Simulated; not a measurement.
# BiO (R3m): single point with PBE0

Aim: the single point of BiO with PBE0.

All numbers are computed with an electronic-structure code; they aren't measurements. Logs are shortened: lines on timing, memory, paths and dates and some standing lists are left out, and cuts for length are marked.

## (1) The crystal as given

The structure is trigonal, space group R3m (No. 160). Conventional cell: a = 4.000 Å, b = 4.000 Å, c = 9.367 Å, α = 90.00°, β = 90.00°, γ = 120.00°. Around Bi (site symmetry 3m) lie 4 O at 2.41 to 2.44 Å. Around O (site symmetry 3m) lie 4 Bi at 2.41 to 2.44 Å.

The cell comes from a database or a generator and needn't be the stable form of this composition.

## (2) Single point, PBE0

input reads:

```
crystal:
  lattice:
    - [1.9998985427, 1.154641962, 3.1223286876]
    - [-1.9998985427, 1.154641962, 3.1223286876]
    - [0.0, -2.309283924, 3.1223286876]
  atoms:
    - { symbol: Bi, position: [0.007272, 0.007272, 0.007272] }
    - { symbol: O, position: [0.267728, 0.267728, 0.267728] }
hamiltonian:
  xc: pbe0
  pseudopotentials: { kind: paw }
kpoints:
  mp_grid: { grid: [6, 6, 6] }
scf:
  occupations: { method: fermi_dirac, width: 0.05 }
output:
  forces: true
  stress: true
  eigenvalues: true
```

Potentials or basis: built-in PAW.

Standard output:

```text
Warning: output.stress: scf.convergence.dr2_threshold = 1e-7 eV (the SCF's general default) is looser than the 2e-10 eV advised for a printed stress (1e-10 eV for each atom of the cell: 2). What an SCF threshold leaves in a stress goes as its square root, and in the free energy as the threshold itself, and one threshold admits the most on a small cell: of the crystals measured, under no hybrid functional and no lock of the moments, on runs that ended without the residual-converged pass, on stresses that held no estimate of that error, the worst erred by over 100 MPa in a component at 1e-7 eV an atom and by under 5 at 1e-10. Set scf.convergence.dr2_threshold to 2e-10 eV or tighter. The threshold is an SCF's pass mark: one that does not reach it within its budget of iterations ends unconverged, or closes short of it on a stop that the run arms, and scf.convergence.dr2_threshold's page says what that costs each kind of run
Warning: output.stress: scf.exx.energy_threshold = 1e-6 eV is looser than the 2e-8 eV advised for a stress under a hybrid functional (1e-8 eV for each atom of the cell: 2). Every SCF of the exchange loop can meet its threshold on dr2 while the loop round them stops early: no threshold on dr2 bounds what that leaves in the stress. Set scf.exx.energy_threshold to 2e-8 eV or tighter. The threshold is the loop's pass mark: a loop that does not reach it within its budget of cycles ends unconverged, and scf.exx.energy_threshold's page has the law
GPUs: using 1 of 1 available (devices: 1).
Engine: dft, x86_64-unknown-linux-gnu
Pseudopotentials: kind: paw
Pseudopotential: Bi, paw, valence charge 15, recommended cutoff 420 eV (normal), Bi.paw
Pseudopotential: O, paw, valence charge 6, recommended cutoff 420 eV (normal), O.paw
Functional definition: PBE0
  parameter a = 0.25
  parameter kappa = 0.804
  parameter beta = 0.06672455060314922
  exchange = (1 - a)*pbe_x(kappa = kappa, mu = beta*pi^2/3) + a*exact_x
  correlation = pbe_c(beta = beta)
device memory: the entry about to start is reckoned to put 0.5 GiB on a device that reports 40.7 GiB free (of which the cap on the GPU budget leaves the run 18.0 GiB)
GPU FFT provider: cuFFT
GPU libraries: cuBLAS 13.8.2, cuFFT 12.4.0, cuSOLVER 12.3.4
Crystal: 2 atoms, lattice volume = 43.260 Å³
Basis set: ecut = 420 eV, 857 PW (Γ), exchange–correlation on 54×54×54 points (8 copies of the dense FFT grid, shifted against one another)
Bands: 15, of which v1, the nominal top of the filled ones, is band 11 counted from 1 (10 counted from 0)
Symmetry: 6 space group operations
Space group: R3m (ITA 160), of the structure as read, at distance tolerance 3.5e-5 Å
k-points: 32 of 216 (time reversal used)
Non-local potential: Bi, projectors of the file, l = 0: 2, l = 1: 2, l = 2: 2, l = 3: 2
Non-local potential: O, projectors of the file, l = 0: 2, l = 1: 2, l = 2: 1
PAW form: soft (Blöchl's): semilocal exchange-correlation on the pseudo side does not see the compensation charge
PAW frozen core: Bi, regenerated for the run's functional, and the local potential with it (the file was generated under x = pbe(κ = 0.804, μ = 0.2195149727645171), c = pbe(β = 0.06672455060314922))
PAW frozen core: O, regenerated for the run's functional, and the local potential with it (the file was generated under x = pbe(κ = 0.804, μ = 0.2195149727645171), c = pbe(β = 0.06672455060314922))
PAW one-centre angular grid: Bi, 590 points (default); XC on 64 Gauss nodes
PAW one-centre angular grid: O, 110 points (default); XC on 64 Gauss nodes
Initial density: superposition of atomic densities (neutral atoms: chi_scale 0, normalization atom), corrected by the library's trained network
Initial wavefunctions: pseudopotential atomic-orbital guess
GPU buffer pool allocated for 19683 grid points (all kernels)
GPU transforms: local potential and band sums: pruned to the plane-wave sphere, on 25×25×25
Functional: x = pbe(κ = 0.804, μ = 0.2195149727645171), c = pbe(β = 0.06672455060314922), warm-up for x = 0.75 pbe(κ = 0.804, μ = 0.2195149727645171) + 0.25 exact, c = pbe(β = 0.06672455060314922)
SCF iter   1: F=—  HF=-12962.529559 eV  |F-HF|=—  |Δ(HF+E_count)|=         —  Δρ=9.23e-3  dr2=4.56e-2  ethr=1.77e-3  ⟨swp⟩=11.8  Hψ=2329  notcnv=0
preconditioner: auto → Kerker (q_TF=auto, 2.419 Å⁻¹)  [metal: Δε(μ)=0.051 eV  Ē_g=20.149 eV  σ=0.050 eV  W_gap=0.25  n_scr=14 (ndim 8)  ℏωp=25.9 eV  f_vac=0.027  D(μ)=1.13/eV (n_scr^D=8)]
iter 2 solved again at ethr=1.92e-5 eV; its pass at ethr=2.17e-4 eV (dr2=4.04e-3 eV) is discarded
SCF iter   2: F=—  HF=-12962.522667 eV  |F-HF|=—  |Δ(HF+E_count)|=   6.89e-3  Δρ=4.32e-3  dr2=4.04e-3  ethr=1.92e-5  ⟨swp⟩=2.9  Hψ=2087  notcnv=0  defer=4
SCF iter   3: F=—  HF=-12962.521970 eV  |F-HF|=—  |Δ(HF+E_count)|=   6.98e-4  Δρ=1.39e-3  dr2=6.54e-4  ethr=1.92e-5  ⟨swp⟩=3.2  Hψ=943  notcnv=0  defer=2
SCF iter   4: F=—  HF=-12962.521911 eV  |F-HF|=—  |Δ(HF+E_count)|=   5.90e-5  Δρ=2.61e-4  dr2=4.34e-5  ethr=3.11e-6  ⟨swp⟩=3.1  Hψ=920  notcnv=0  defer=2
SCF iter   5: F=—  HF=-12962.521921 eV  |F-HF|=—  |Δ(HF+E_count)|=   1.07e-5  Δρ=8.24e-5  dr2=3.83e-6  ethr=2.07e-7  ⟨swp⟩=3.2  Hψ=983  notcnv=0  defer=2
SCF iter   6: F=—  HF=-12962.521924 eV  |F-HF|=—  |Δ(HF+E_count)|=   2.93e-6  Δρ=4.64e-5  dr2=1.08e-6  ethr=1.82e-8  ⟨swp⟩=3.2  Hψ=1045  notcnv=0  defer=2
SCF iter   7: F=—  HF=-12962.521925 eV  |F-HF|=—  |Δ(HF+E_count)|=   3.59e-7  Δρ=9.03e-6  dr2=4.68e-8  ethr=5.13e-9  ⟨swp⟩=3.2  Hψ=936  notcnv=0  defer=2
SCF iter   8: F=—  HF=-12962.521925 eV  |F-HF|=—  |Δ(HF+E_count)|=   2.71e-8  Δρ=5.29e-6  dr2=1.37e-8  ethr=2.23e-10  ⟨swp⟩=3.7  Hψ=1179  notcnv=0  defer=2
[... 44 lines left out ...]
Frozen-core exchange: fock
SCF iter   1: F=—  HF=-12962.376677 eV  |F-HF|=—  |Δ(HF+E_count)|=         —  Δρ=1.66e-4  dr2=2.62e-5  ethr=2.18e-6  ⟨swp⟩=3.5  Hψ=1010  notcnv=0
preconditioner: auto → none  [insulator: Δε(μ)=0.338 eV  Ē_g=12.288 eV  σ=0.050 eV  W_gap=0.75  n_scr=14 (ndim 8)  ℏωp=16.9 eV  f_vac=0.025  D(μ)=0.44/eV (n_scr^D=0)]
SCF iter   2: F=—  HF=-12962.376675 eV  |F-HF|=—  |Δ(HF+E_count)|=   2.21e-6  Δρ=3.63e-5  dr2=1.83e-5  ethr=3.84e-8  ⟨swp⟩=2.8  Hψ=869  notcnv=0
SCF iter   3: F=—  HF=-12962.377147 eV  |F-HF|=—  |Δ(HF+E_count)|=   4.72e-4  Δρ=3.02e-5  dr2=3.13e-7  ethr=1.64e-9  ⟨swp⟩=4.6  Hψ=1421  notcnv=0  defer=3
SCF iter   4: F=—  HF=-12962.377147 eV  |F-HF|=—  |Δ(HF+E_count)|=   8.80e-8  Δρ=9.29e-6  dr2=1.14e-7  ethr=1.01e-9  ⟨swp⟩=3.0  Hψ=947  notcnv=0
SCF iter   5: F=—  HF=-12962.377147 eV  |F-HF|=—  |Δ(HF+E_count)|=   5.65e-9  Δρ=1.56e-6  dr2=9.24e-8  ethr=9.84e-11  ⟨swp⟩=3.8  Hψ=1373  notcnv=0
SCF iter   6: F=—  HF=-12962.377148 eV  |F-HF|=—  |Δ(HF+E_count)|=   8.05e-7  Δρ=7.57e-6  dr2=1.33e-8  ethr=3.10e-12  ⟨swp⟩=5.7  Hψ=1759  notcnv=0  defer=6
SCF iter   7: F=—  HF=-12962.377148 eV  |F-HF|=—  |Δ(HF+E_count)|=   3.66e-9  Δρ=8.97e-7  dr2=2.80e-9  ethr=3.10e-12  ⟨swp⟩=4.0  Hψ=1322  notcnv=0
Mixer restart at iter 7: flushing history
SCF iter   8: F=—  HF=-12962.377148 eV  |F-HF|=—  |Δ(HF+E_count)|=   1.38e-8  Δρ=1.91e-6  dr2=6.25e-10  ethr=1.00e-12  ⟨swp⟩=4.1  Hψ=1348  notcnv=0
SCF iter   9: F=-12962.377148 eV  HF=-12962.377148 eV  |F-HF|=1.07e-10  |Δ(HF+E_count)|=  5.66e-10  Δρ=8.38e-7  dr2=1.72e-10  ethr=1.00e-12  ⟨swp⟩=3.4  Hψ=1023  notcnv=0
SCF 4 converged in 9 iterations: F = -12962.377148 eV  dr2 = 1.72e-10
  Residual-converged pass: ⟨swp⟩=3.0  Hψ=1089  notcnv=0  max |occ|·‖R‖ = 2.6e-7 eV (tolerance 2.7e-7 eV)  dr2=1.72e-10  dr2_onsite=1.31e-11  max |Δocc| = 1.0e-13
hybrid outer 3: dexx = +2.692e-6 eV, tail = 4.45e-6 eV, Δε = 2.36e-2 eV (about 3.72e-4 eV left of the loop's levels), ΔF = 6.57e-4 eV/Å (tail 4.21e-4)
GPU FFT provider: cuFFT
GPU libraries: cuBLAS 13.8.2, cuFFT 12.4.0, cuSOLVER 12.3.4
GPU buffer pool allocated for 19683 grid points (all kernels)
GPU transforms: local potential and band sums: pruned to the plane-wave sphere, on 25×25×25
Exchange kernel: α = 0.2500, full range, Wigner–Seitz truncation, v(0) = 15377.4223 eV·Å³, q-mesh 6×6×6, nearest image of the exchange supercell L = 23.30 Å, pair-density grid 18×18×18, without the augmentation charges, whose exchange is taken in its separable form by FFT convolution over the k-point mesh (sized by the pseudopotential files, 24×24×24 at the most), smooth part of the exact exchange by density-matrix convolution in up to 3.02 GiB of GPU memory as planned if the GPU has room (build and FFT work areas not counted)
Frozen-core exchange: fock
SCF iter   1: F=—  HF=-12962.377148 eV  |F-HF|=—  |Δ(HF+E_count)|=         —  Δρ=1.61e-6  dr2=3.22e-10  ethr=1.11e-10  ⟨swp⟩=7.7  Hψ=1366  notcnv=0
preconditioner: auto → none  [insulator: Δε(μ)=0.343 eV  Ē_g=12.288 eV  σ=0.050 eV  W_gap=0.75  n_scr=14 (ndim 8)  ℏωp=16.9 eV  f_vac=0.025  D(μ)=0.43/eV (n_scr^D=0)]
SCF iter   2: F=-12962.377148 eV  HF=-12962.377148 eV  |F-HF|=4.37e-11  |Δ(HF+E_count)|=  9.64e-11  Δρ=8.99e-7  dr2=9.06e-11  ethr=1.35e-12  ⟨swp⟩=4.1  Hψ=1067  notcnv=0  defer=8
SCF 5 converged in 2 iterations: F = -12962.377148 eV  dr2 = 9.06e-11
  Residual-converged pass: ⟨swp⟩=3.4  Hψ=1135  notcnv=0  max |occ|·‖R‖ = 2.7e-7 eV (tolerance 2.7e-7 eV)  dr2=9.10e-11  dr2_onsite=1.13e-11  max |Δocc| = 2.8e-14
hybrid outer 4: dexx = +2.134e-10 eV, tail = 2.07e-10 eV, Δε = 7.66e-5 eV (about 2.40e-5 eV left of the loop's levels), ΔF = 1.24e-4 eV/Å (tail 5.10e-5)
hybrid SCF converged: 4 outer / 22 inner (+9 warm-up), last move |dexx| = 2.13e-10 eV, tail = 2.07e-10 eV
Stability not checked: this state was not tested for a lower state beside it, because the functional holds exact exchange (a hybrid, or Hartree-Fock), whose exchange loop this test does not read (fock_operator; see scf.lower_state_search)
Free energy (F): -12962.377148 eV
Frozen-core exchange: fock
Harris-Foulkes:  -12962.377148 eV  (|F-HF|=4.37e-11)
Internal energy: -12962.373643 eV  (E = F + TS)
E sigma→0 (E₀):  -12962.375396 eV
Entropy (-TS):   -0.003505 eV (-1.752 meV/atom)
Fermi energy:    10.073529 eV
--- Per-component energies (eV) ---
  E_band       = -163.398853
  E_kinetic    = 473.193600
  E_local      = -1893.419588  (includes V_loc(G=0)·N_el)
  E_nonlocal   = 611.035495
  E_hartree    = 625.811871
  E_xc         = -173.510518
  E_vxc        = -183.606131  (∫ρ·V_xc dr)
  E_exx        = -61.958793  (= α·E_x^exact, valence–valence)
  E_paw        = -10810.307570  (= ΣΔE_a)
  E_vpaw       = -298.310047  (= ΣTr[D̂ρ^β])
  E_aug_tail   = 0.001786  (compensation charges beyond the density's cutoff)
  E_ewald      = -1733.383738
  E_core_change = 0.163811  (= ΣΔE_core)
  E_smearing   = -0.003505  (= −TS)
  E_closure    = 0.000000  (closes the sum)
  Σ components = -12962.377148   (vs F -12962.377148, Δ=1.82e-12)
--- Forces (eV/Å), atoms counted from 1 ---
  atom   1  Bi     0.00000000     0.00000000     0.06607343
  atom   2  O     -0.00000000    -0.00000000    -0.06608390
  max |Σ_I F_I| component: 1.05e-5 eV/Å
--- Stress (GPa, compression-positive) ---
       -3.073696      -0.000000      -0.000000
        0.000000      -3.073696      -0.000000
       -0.000000       0.000000      -2.128312
  P = ⅓ Tr σ = -2.7586 GPa (-27.586 kbar)
--- Band table (eV; the first three rows and the last of 32) ---
  k-point 0: bands = ["-16.6541", "-16.6541", "-16.6371", "-16.5987", "-16.5987", "-12.6695", "-1.9119", "4.1763", "4.1763", "4.4428", "12.8205", "12.8205", "13.1341", "16.0453", "20.8364"]
  k-point 1: bands = ["-16.6745", "-16.6469", "-16.6309", "-16.5984", "-16.5963", "-12.5076", "-2.2113", "4.0256", "4.2462", "4.3368", "11.4041", "13.0581", "13.1735", "17.6880", "20.1085"]
  k-point 2: bands = ["-16.7169", "-16.6390", "-16.6267", "-16.5911", "-16.5812", "-12.1567", "-2.8332", "3.7488", "4.0300", "4.2829", "10.5116", "13.2134", "13.4322", "17.5559", "19.7890"]
  k-point 31: bands = ["-16.7461", "-16.6381", "-16.6381", "-16.5721", "-16.5721", "-11.9172", "-2.7142", "3.5973", "3.6165", "3.6165", "10.7992", "12.9951", "12.9951", "17.0294", "20.6726"]
```

Run time: 32 s. Hardware: 1 × NVIDIA H100 80GB HBM3 with 2 threads of AMD EPYC 7R13 (Zen 3), shared host; peak memory 2.3 GiB.

Results:

```
Free energy            : -12962.3771 eV
Pressure               : -2.8 GPa
Largest force          : 0.066 eV/Å
Band gap on the k mesh : none (metal or under the smearing width)
```

Forces on the atoms (eV/Å):
```
Bi   0.000  0.000  0.066
O    0.000  0.000 -0.066
```

Stress tensor (GPa, compression positive):
```
-3.07  0.00  0.00
 0.00 -3.07  0.00
 0.00  0.00 -2.13
```

Caveat: spin-orbit coupling is left out, which moves the levels of the heavy elements; an odd number of electrons without spin polarisation forces a metal; a magnetic or distorted state may lie lower; the PAW data sets come from PBE, with cores solved anew for the run's functional, which leaves a small shift of forces and pressure; the thresholds are loose for stress.
